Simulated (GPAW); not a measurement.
# Fe (P6_3/mmc) in GPAW: notebook

The runs below take Fe through single point, with PBEsol.

All numbers are computed with GPAW 26.7.0; they aren't measurements. Logs are shortened: lines on timing, memory, paths and dates and some standing lists are left out, and cuts for length are marked. The log counts tension as positive stress, the text compression.

**1. Starting point**

Symmetry: P6_3/mmc, No. 194, hexagonal system. The conventional cell has a = 2.434 Å, b = 2.434 Å, c = 3.842 Å, α = 90.00°, β = 90.00°, γ = 120.00°. Fe (site symmetry -6m2) is surrounded by 12 Fe at 2.38 to 2.43 Å.

This isn't the form of Fe at room conditions, which is bcc.

**2. Single point, PBEsol**

Contents of run.py:

```python
from ase import Atoms
from ase.dft.bandgap import bandgap
from ase.io import write
from ase.units import GPa
from gpaw import GPAW, PW, setup_paths

setup_paths.insert(0, '.')

atoms = Atoms(['Fe', 'Fe'],
              cell=[[2.4341575853, 0.0, 0.0],
                    [-1.2170787927, 2.1080423057, 0.0],
                    [0.0, 0.0, 3.84193447]],
              scaled_positions=[[0.6666666667, 0.3333333333, 0.75],
                                [0.3333333333, 0.6666666667, 0.25]],
              pbc=True)

calc = GPAW(mode=PW(600),
            xc='PBEsol',
            kpts={'size': (12, 12, 7), 'gamma': True},
            occupations={'name': 'fermi-dirac', 'width': 0.05},
            nbands=19,
            convergence={'density': 1e-05, 'energy': 1e-05},
            maxiter=150,
            txt='gpaw.txt')
atoms.calc = calc
energy = atoms.get_potential_energy()
forces = atoms.get_forces()
stress = atoms.get_stress()
calc.write('gs.gpw')
write('result.traj', atoms)
print(f'Energy: {energy:.6f} eV')
print('Forces (eV/A):')
print(forces.round(4))
print('Stress (GPa):', (stress / GPa).round(3))
print('Fermi level:', round(calc.get_fermi_level(), 4), 'eV')
print(f'Gap: {bandgap(calc)[0]:.4f} eV, direct: {bandgap(calc, direct=True)[0]:.4f} eV')
```

Potentials or basis: PAW data sets generated in the run's folder for this functional, pw.

Command:

```sh
> gpaw-setup -f PBEsol Fe
> OMP_NUM_THREADS=1 python run.py
```

gpaw.txt:

```text
__  _  _
 | _ |_)|_||  |
 |__||  | ||/\| - 26.7.0

Input parameters:
  mode=PW(ecut=600.0),
  convergence={'density': 1e-05, 'energy': 1e-05},
  kpts=MonkhorstPack(size=(12, 12, 7), gamma=True),
  maxiter=150,
  nbands=19,
  occupations=Occupations(name='fermi-dirac', width=0.05),
  xc=XC(name='PBEsol')

Diagonalizing LCAO Hamiltonian
Converting LCAO to pw mode

          Fe

        Fe

Atoms  # Å, Bohr magnetons
|   | symbol |         x |        y |        z |    initial magnetic moments |
|---|--------|-----------|----------|----------|-----------------------------|
| 0 |     Fe |  1.217079 | 0.702681 | 2.881451 | ( 0.0000,  0.0000,  0.0000) |
| 1 |     Fe | -0.000000 | 1.405362 | 0.960484 | ( 0.0000,  0.0000,  0.0000) |

Unit cell  # Å
| periodic |         x |        y |        z |  lengths |     angles |
|----------|-----------|----------|----------|----------|------------|
|      yes |  2.434158 | 0.000000 | 0.000000 | 2.434158 |  90.000000 |
|      yes | -1.217079 | 2.108042 | 0.000000 | 2.434158 |  90.000000 |
|      yes |  0.000000 | 0.000000 | 3.841934 | 3.841934 | 120.000000 |

Number of symmetries: 12
Symmetry operations  # r_c * U_cc + t_c -> r_c
|    | kind |            matrix            |
|----|------|------------------------------|
|  0 |  σ   |  1, 1, 0,  0,-1, 0,  0, 0, 1 |
|  1 |  S6  |  1, 1, 0, -1, 0, 0,  0, 0,-1 |
|  2 |  E   |  1, 0, 0,  0, 1, 0,  0, 0, 1 |
|  3 |  C2  |  1, 0, 0, -1,-1, 0,  0, 0,-1 |
|  4 |  C2  |  0, 1, 0,  1, 0, 0,  0, 0,-1 |
|  5 |  C3  |  0, 1, 0, -1,-1, 0,  0, 0, 1 |
|  6 |  S6  |  0,-1, 0,  1, 1, 0,  0, 0,-1 |
|  7 |  σ   |  0,-1, 0, -1, 0, 0,  0, 0, 1 |
|  8 |  σ   | -1, 0, 0,  1, 1, 0,  0, 0, 1 |
|  9 |  i   | -1, 0, 0,  0,-1, 0,  0, 0,-1 |
| 10 |  C3  | -1,-1, 0,  1, 0, 0,  0, 0, 1 |
| 11 |  C2  | -1,-1, 0,  0, 1, 0,  0, 0,-1 |

BZ-sampling:
  Number of BZ points: 1008
  Number of IBZ points: 112

  Monkhorst-Pack size: [12, 12, 7]
  Monkhorst-Pack shift: [0.041666666666666664, 0.041666666666666664, 0.0]

K-points  # in reciprocal-cell coordinates
|     |                                coordinates |     weight |
|-----|--------------------------------------------|------------|
|   0 | ( -0.00000000,  -0.00000000,   0.00000000) | 0.00099206 |
|   1 | ( -0.00000000,  -0.00000000,   0.14285714) | 0.00198413 |
|   2 | ( -0.00000000,  -0.00000000,   0.28571429) | 0.00198413 |
|   3 | ( -0.00000000,  -0.00000000,   0.42857143) | 0.00198413 |
|   4 | (  0.08333333,  -0.00000000,  -0.42857143) | 0.00595238 |
|   5 | (  0.08333333,  -0.00000000,  -0.28571429) | 0.00595238 |
|   6 | (  0.08333333,  -0.00000000,  -0.14285714) | 0.00595238 |
|   7 | (  0.08333333,  -0.00000000,   0.00000000) | 0.00595238 |
|   8 | (  0.08333333,  -0.00000000,   0.14285714) | 0.00595238 |
|   9 | (  0.08333333,  -0.00000000,   0.28571429) | 0.00595238 |
| ... |                                            |            |
| 111 | (  0.50000000,   0.50000000,   0.42857143) | 0.00595238 |

Plane wave coefficients: 693
Cutoff: 600.0 eV

Spin-components: 1 (collinear spins)
Bands:           19
Projectors:      12
Spin-degeneracy: 2
Datatype:        complex128

Parallelization:
  kpt:    1
  domain: 1
  band:   1

Density:
  Valence electrons: 16.0
  Components: 1
  Grid points: [14 14 24]
  Charge: 0.0  # |e|

Potential:
  Grid points: [14 14 24]

species:
  Fe:
    name:    Iron
    Z:       26.0
    valence: 8
    core:    18
    charge:  0.0  # [|e|]
    compensation charges:
      type: gauss
      rc: 0.33  # [Å]
      lmax: 2
    cutoffs:
      filter: 2.06  # [Å]
      core: 2.67  # [Å]
    projectors
    | kind |    occ | energy [eV] | rcut [Å] |
    |------|--------|-------------|----------|
    |   4s |  2.000 |      -5.310 |    1.164 |
    |   4p |  0.000 |      -1.300 |    1.058 |
    |   3d |  6.000 |      -7.529 |    1.058 |
    |    s |        |      21.902 |    1.164 |
    |    p |        |      25.911 |    1.058 |
    |    d |        |      19.682 |    1.058 |

    Using partial waves for Fe as LCAO basis

Reference energy: -69174.299201  # eV

eigensolver:
  PPCG
  Converge bands: occupied
  niter=2

density mixing:
  MSR1-Mixer
  Pratt-step length: 0.05
  Maximum mixing coefficient: 0.75
  Old densities: 10
  SVD Regularization: 0.005
  Good broyden scale: 1.0
  Trust region scale: 1.0
  Backstep threshold: 4.0
  History deletion threshold: 6.0
  Fourier metric: weight=20.0, sigma=0.015

occupation numbers:
  Fermi-Dirac:
    width: 0.0500  # eV

poisson solver:
  ecut: 4800.0  # eV

xc functional:
  name: PBEsol with 2 nearest neighbor stencil

convergence criteria:
- Maximum integral of absolute [dens]ity change: 1e-05 electrons / valence electron
- Maximum [total energy] change in last 3 cyles: 1e-05 eV / valence electron
- Maximum integral of absolute [eigenst]ate change: 4e-08 eV^2 / valence electron
maximum number of iterations: 150

SCF iterations
|iter     | |      energy | eigst |  dens |
|---------|-|-------------|-------|-------|
|iter:   1| |  -19.703333 | +0.37 |       |
|iter:   2| |  -19.568063 | -1.86 | -1.09 |
|iter:   3| |  -19.313547 | -1.69 | -1.17 |
|iter:   4| |  -19.345043 | -2.88 | -1.88 |
|iter:   5| |  -19.379700 | -2.31 | -2.04 |
|iter:   6| |  -19.379664 | -5.00 | -2.89 |
|iter:   7| |  -19.379643c| -5.78 | -3.27 |
|iter:   8| |  -19.379643c| -7.45c| -4.47 |
|iter:   9| |  -19.379642c| -7.71c| -5.07c|

Converged in 9 steps
Energy contributions relative to reference atoms: (reference = -69174.299201)

Energy contributions:
  Kinetic:           7.648203
  Coulomb:          -6.436123
  Zero:              0.214217
  External:          0.000000
  Xc:              -20.796149
  Entropy:          -0.019583
  Spinorbit:         0.000000
  ----------------------------
  Free energy:     -19.389434
  Extrapolated:    -19.379642

dipole moment: (-0.000012, -0.000021, -0.000038)  # |e|*Ang

Fermi level: 12.095
Eigenvalues  # (at kpt = [-0.000, -0.000, 0.000])
| band index |      eig [eV] | occ [0-2] |
|------------|---------------|-----------|
|          0 |         2.803 |     2.000 |
|          1 |         6.885 |     2.000 |
|          2 |        10.321 |     2.000 |
|          3 |        10.321 |     2.000 |
|          4 |        10.473 |     2.000 |
|          5 |        10.821 |     2.000 |
[... 9 lines left out ...]
|         15 |        37.676 |     0.000 |
|         16 |        37.850 |     0.000 |
|        ... |               |           |
|         18 |        37.956 |     0.000 |

No gap
No difference between direct/indirect transitions

Forces  # eV/Ang
|        x |        y |        z |
|----------|----------|----------|
| -0.00000 |  0.00000 |  0.00008 |  # Fe   0
|  0.00000 | -0.00000 | -0.00008 |  # Fe   1

Stress tensor  # eV/Ang^3
|         x |         y |         z |
|-----------|-----------|-----------|
| -0.013826 | -0.000000 |  0.000000 |
| -0.000000 | -0.013826 | -0.000000 |
|  0.000000 | -0.000000 | -0.026377 |

# Writing to gs.gpw (mode='')
```

Run time: 22 s. Hardware: 1 thread of Arm Neoverse V2, shared host; peak memory 0.16 GiB.

Results:

* Free energy: -19.3894 eV
* Pressure: 2.9 GPa
* Band gap on the k mesh: none (metal or under the smearing width)

Caveat: the run has no spin polarisation. Spin polarisation is off, so any magnetic state and its effect on volume and gap are missing.

**3. Single point, PBEsol, collinear spin, ferromagnetic start**

Changes to run.py since step 2:

```diff
@@ -15,2 +15,3 @@
               pbc=True)
+atoms.set_initial_magnetic_moments([3.0, 3.0])
 
@@ -34,2 +35,3 @@
 print('Stress (GPa):', (stress / GPa).round(3))
+print('Moments:', calc.get_magnetic_moments().round(3))
 print('Fermi level:', round(calc.get_fermi_level(), 4), 'eV')
```

Potentials or basis: PAW data sets generated in the run's folder for this functional, pw.

Command:

```sh
> gpaw-setup -f PBEsol Fe
> OMP_NUM_THREADS=1 python run.py
```

gpaw.txt:

```text
__  _  _
 | _ |_)|_||  |
 |__||  | ||/\| - 26.7.0

Input parameters:
  mode=PW(ecut=600.0),
  convergence={'density': 1e-05, 'energy': 1e-05},
  kpts=MonkhorstPack(size=(12, 12, 7), gamma=True),
  maxiter=150,
  nbands=19,
  occupations=Occupations(name='fermi-dirac', width=0.05),
  xc=XC(name='PBEsol')

Diagonalizing LCAO Hamiltonian
Converting LCAO to pw mode

          Fe

        Fe

Atoms  # Å, Bohr magnetons
|   | symbol |         x |        y |        z |    initial magnetic moments |
|---|--------|-----------|----------|----------|-----------------------------|
| 0 |     Fe |  1.217079 | 0.702681 | 2.881451 | ( 0.0000,  0.0000,  3.0000) |
| 1 |     Fe | -0.000000 | 1.405362 | 0.960484 | ( 0.0000,  0.0000,  3.0000) |

Unit cell  # Å
| periodic |         x |        y |        z |  lengths |     angles |
|----------|-----------|----------|----------|----------|------------|
|      yes |  2.434158 | 0.000000 | 0.000000 | 2.434158 |  90.000000 |
|      yes | -1.217079 | 2.108042 | 0.000000 | 2.434158 |  90.000000 |
|      yes |  0.000000 | 0.000000 | 3.841934 | 3.841934 | 120.000000 |

Number of symmetries: 12
Symmetry operations  # r_c * U_cc + t_c -> r_c
|    | kind |            matrix            |
|----|------|------------------------------|
|  0 |  σ   |  1, 1, 0,  0,-1, 0,  0, 0, 1 |
|  1 |  S6  |  1, 1, 0, -1, 0, 0,  0, 0,-1 |
|  2 |  E   |  1, 0, 0,  0, 1, 0,  0, 0, 1 |
|  3 |  C2  |  1, 0, 0, -1,-1, 0,  0, 0,-1 |
|  4 |  C2  |  0, 1, 0,  1, 0, 0,  0, 0,-1 |
|  5 |  C3  |  0, 1, 0, -1,-1, 0,  0, 0, 1 |
|  6 |  S6  |  0,-1, 0,  1, 1, 0,  0, 0,-1 |
|  7 |  σ   |  0,-1, 0, -1, 0, 0,  0, 0, 1 |
|  8 |  σ   | -1, 0, 0,  1, 1, 0,  0, 0, 1 |
|  9 |  i   | -1, 0, 0,  0,-1, 0,  0, 0,-1 |
| 10 |  C3  | -1,-1, 0,  1, 0, 0,  0, 0, 1 |
| 11 |  C2  | -1,-1, 0,  0, 1, 0,  0, 0,-1 |

BZ-sampling:
  Number of BZ points: 1008
  Number of IBZ points: 112

  Monkhorst-Pack size: [12, 12, 7]
  Monkhorst-Pack shift: [0.041666666666666664, 0.041666666666666664, 0.0]

K-points  # in reciprocal-cell coordinates
|     |                                coordinates |     weight |
|-----|--------------------------------------------|------------|
|   0 | ( -0.00000000,  -0.00000000,   0.00000000) | 0.00099206 |
|   1 | ( -0.00000000,  -0.00000000,   0.14285714) | 0.00198413 |
|   2 | ( -0.00000000,  -0.00000000,   0.28571429) | 0.00198413 |
|   3 | ( -0.00000000,  -0.00000000,   0.42857143) | 0.00198413 |
|   4 | (  0.08333333,  -0.00000000,  -0.42857143) | 0.00595238 |
|   5 | (  0.08333333,  -0.00000000,  -0.28571429) | 0.00595238 |
|   6 | (  0.08333333,  -0.00000000,  -0.14285714) | 0.00595238 |
|   7 | (  0.08333333,  -0.00000000,   0.00000000) | 0.00595238 |
|   8 | (  0.08333333,  -0.00000000,   0.14285714) | 0.00595238 |
|   9 | (  0.08333333,  -0.00000000,   0.28571429) | 0.00595238 |
| ... |                                            |            |
| 111 | (  0.50000000,   0.50000000,   0.42857143) | 0.00595238 |

Plane wave coefficients: 693
Cutoff: 600.0 eV

Spin-components: 2 (collinear spins)
Bands:           19
Projectors:      12
Spin-degeneracy: 1
Datatype:        complex128

Parallelization:
  kpt:    1
  domain: 1
  band:   1

Density:
  Valence electrons: 16.0
  Components: 2
  Grid points: [14 14 24]
  Charge: 0.0  # |e|

Potential:
  Grid points: [14 14 24]

species:
  Fe:
    name:    Iron
    Z:       26.0
    valence: 8
    core:    18
    charge:  0.0  # [|e|]
    compensation charges:
      type: gauss
      rc: 0.33  # [Å]
      lmax: 2
    cutoffs:
      filter: 2.06  # [Å]
      core: 2.67  # [Å]
    projectors
    | kind |    occ | energy [eV] | rcut [Å] |
    |------|--------|-------------|----------|
    |   4s |  2.000 |      -5.310 |    1.164 |
    |   4p |  0.000 |      -1.300 |    1.058 |
    |   3d |  6.000 |      -7.529 |    1.058 |
    |    s |        |      21.902 |    1.164 |
    |    p |        |      25.911 |    1.058 |
    |    d |        |      19.682 |    1.058 |

    Using partial waves for Fe as LCAO basis

Reference energy: -69174.299201  # eV

eigensolver:
  PPCG
  Converge bands: occupied
  niter=2

density mixing:
  MSR1-Mixer
  Pratt-step length: 0.05
  Maximum mixing coefficient: 0.75
  Old densities: 10
  SVD Regularization: 0.005
  Good broyden scale: 1.0
  Trust region scale: 1.0
  Backstep threshold: 4.0
  History deletion threshold: 6.0
  Fourier metric: weight=20.0, sigma=0.015

occupation numbers:
  Fermi-Dirac:
    width: 0.0500  # eV

poisson solver:
  ecut: 4800.0  # eV

xc functional:
  name: PBEsol with 2 nearest neighbor stencil

convergence criteria:
- Maximum integral of absolute [dens]ity change: 1e-05 electrons / valence electron
- Maximum [total energy] change in last 3 cyles: 1e-05 eV / valence electron
- Maximum integral of absolute [eigenst]ate change: 4e-08 eV^2 / valence electron
maximum number of iterations: 150

SCF iterations
|iter     | |      energy | eigst |  dens |  magmom |
|---------|-|-------------|-------|-------|---------|
|iter:   1| |  -18.217853 | +0.35 |       |  +6.0099|
|iter:   2| |  -18.213213 | -1.87 | -0.78 |  +5.9197|
|iter:   3| |  -18.494318 | -1.79 | -0.82 |  +4.8132|
|iter:   4| |  -18.892261 | -2.20 | -1.07 |  +3.4685|
|iter:   5| |  -17.604162 | -0.95 | -0.97 |  -4.3240|
|iter:   6| |  -19.473317 | -0.98 | -0.66 |  +0.8293|
|iter:   7| |  -19.268387 | -2.54 | -1.12 |  +1.7161|
|iter:   8| |  -19.376182 | -2.51 | -1.18 |  +0.4265|
|iter:   9| |  -19.380097 | -2.94 | -1.69 |  -0.1408|
|iter:  10| |  -19.379603 | -4.07 | -2.09 |  -0.0178|
|iter:  11| |  -19.379627 | -5.51 | -3.06 |  +0.0158|
|iter:  12| |  -19.379643c| -6.04 | -3.27 |  -0.0006|
|iter:  13| |  -19.379643c| -7.15 | -3.92 |  -0.0031|
|iter:  14| |  -19.379642c| -7.46c| -3.86 |  -0.0000|
|iter:  15| |  -19.379642c| -7.96c| -4.80 |  +0.0000|
|iter:  16| |  -19.379642c| -9.09c| -5.51c|  +0.0000|

Converged in 16 steps
Energy contributions relative to reference atoms: (reference = -69174.299201)

Energy contributions:
  Kinetic:           7.640585
  Coulomb:          -6.431077
  Zero:              0.215865
  External:          0.000000
  Xc:              -20.795223
  Entropy:          -0.019583
  Spinorbit:         0.000000
  ----------------------------
  Free energy:     -19.389434
  Extrapolated:    -19.379642

dipole moment: (-0.000012, -0.000021, -0.000038)  # |e|*Ang

Total magnetic moment: (0.000000, 0.000000, 0.000003)

Local magnetic moments
|        x |        y |         z |
|----------|----------|-----------|
| 0.000000 | 0.000000 | -0.000002 |  # Fe   0
| 0.000000 | 0.000000 | -0.000002 |  # Fe   1

Fermi level: 12.095
Eigenvalues  # (at kpt = [-0.000, -0.000, 0.000])
| band index |      eig [eV] | occ [0-1] |      eig [eV] | occ [0-1] |
|------------|---------------|-----------|---------------|-----------|
|          0 |         2.803 |     1.000 |         2.803 |     1.000 |
|          1 |         6.885 |     1.000 |         6.885 |     1.000 |
|          2 |        10.321 |     1.000 |        10.321 |     1.000 |
|          3 |        10.321 |     1.000 |        10.321 |     1.000 |
|          4 |        10.473 |     1.000 |        10.473 |     1.000 |
|          5 |        10.821 |     1.000 |        10.821 |     1.000 |
[... 9 lines left out ...]
|         15 |        37.663 |     0.000 |        37.670 |     0.000 |
|         16 |        37.838 |     0.000 |        37.852 |     0.000 |
|        ... |               |           |               |           |
|         18 |        37.955 |     0.000 |        37.954 |     0.000 |

No gap
No difference between direct/indirect transitions

Forces  # eV/Ang
|        x |        y |        z |
|----------|----------|----------|
| -0.00000 |  0.00000 |  0.00000 |  # Fe   0
|  0.00000 | -0.00000 | -0.00000 |  # Fe   1

Stress tensor  # eV/Ang^3
|         x |         y |         z |
|-----------|-----------|-----------|
| -0.013837 | -0.000000 |  0.000000 |
| -0.000000 | -0.013837 |  0.000000 |
|  0.000000 | -0.000000 | -0.026387 |

# Writing to gs.gpw (mode='')
```

It took 65 s on 1 thread of Arm Neoverse V2, shared host; peak memory 0.19 GiB.

What came out:

```
Free energy            : -19.3894 eV
Pressure               : 2.9 GPa
Band gap on the k mesh : none (metal or under the smearing width)
Net moment             : 0.00 μB per cell
```

Stress tensor (GPa, compression positive):
```
2.22 0.00 0.00
0.00 2.22 0.00
0.00 0.00 4.23
```

Caveat: the starting moments collapsed, and a magnetic state may lie lower.
